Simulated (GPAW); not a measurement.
Wanted: an ASE script for a GPAW 26.7.0 run.

* Task: equation of state
* Functional: M06-L
* Potentials or basis: GPAW PAW data sets (gpaw-data 1.2.1)
* Cutoff: 600 eV
* Basis: pw
* k mesh: 4 × 4 × 4
* Occupations: fermi-dirac, width 0.05 eV
* Spin: no spin polarisation
* Maxiter: 150
* Eos scales: [0.94, 0.96, 0.98, 1.0, 1.02, 1.04, 1.06]

The structure of BiAu2 (Maldonite) lies in POSCAR:

```
BiAu2
1.0
    0.0000000000      3.9710000000      3.9710000000
    3.9710000000      0.0000000000      3.9710000000
    3.9710000000      3.9710000000      0.0000000000
Bi Au
2 4
Direct
    0.7500000000      0.7500000000      0.7500000000
    0.5000000000      0.5000000000      0.5000000000
    0.1250000000      0.6250000000      0.1250000000
    0.1250000000      0.1250000000      0.6250000000
    0.6250000000      0.1250000000      0.1250000000
    0.1250000000      0.1250000000      0.1250000000
```

The input as run:

run.py

```python
from ase.eos import EquationOfState
from ase.io import Trajectory, read
from ase.units import GPa
from gpaw import GPAW, PW

atoms = read('POSCAR')

traj = Trajectory('eos.traj', 'w')
volumes, energies = [], []
for x in [0.94, 0.96, 0.98, 1.0, 1.02, 1.04, 1.06]:
    a = atoms.copy()
    a.set_cell(atoms.cell * x**(1 / 3), scale_atoms=True)
    calc = GPAW(mode=PW(600),
                xc='M06-L',
                kpts={'size': (4, 4, 4), 'gamma': True},
                occupations={'name': 'fermi-dirac', 'width': 0.05},
                nbands=63,
                convergence={'density': 1e-05, 'energy': 1e-05},
                maxiter=150,
                txt=f'eos-{x:.2f}.txt')
    a.calc = calc
    energies.append(a.get_potential_energy(force_consistent=True))
    volumes.append(a.get_volume())
    p = -a.get_stress()[:3].mean() / GPa
    calc.write(f'eos-{x:.2f}.gpw')
    traj.write(a)
    print(f'{x:.2f} {volumes[-1]:10.4f} A^3 {energies[-1]:14.6f} eV {p:9.3f} GPa', flush=True)

v0, e0, B = EquationOfState(volumes, energies, eos='birchmurnaghan').fit()
print(f'V0 = {v0:.4f} A^3, E0 = {e0:.6f} eV, B0 = {B / GPa:.2f} GPa')
```

Potentials or basis: GPAW PAW data sets (gpaw-data 1.2.1), pw.

Run with:

```sh
$ OMP_NUM_THREADS=1 python run.py
```

Results of the run:

```yaml
Equilibrium_volume: "21.93 Å³/atom (rough: see the caveat)"
Bulk_modulus: 96 GPa (rough)
```

Caveat: with these Cu and Au data sets, volumes or pressures lay over 1.5 % or 2 GPa off other programs in two to four cells of ten; the PAW data sets were made with another functional, which shifts forces and pressure a little.

Run time: 24 min on 1 thread of Arm Neoverse V2, on a shared host, peak memory 1.6 GiB.
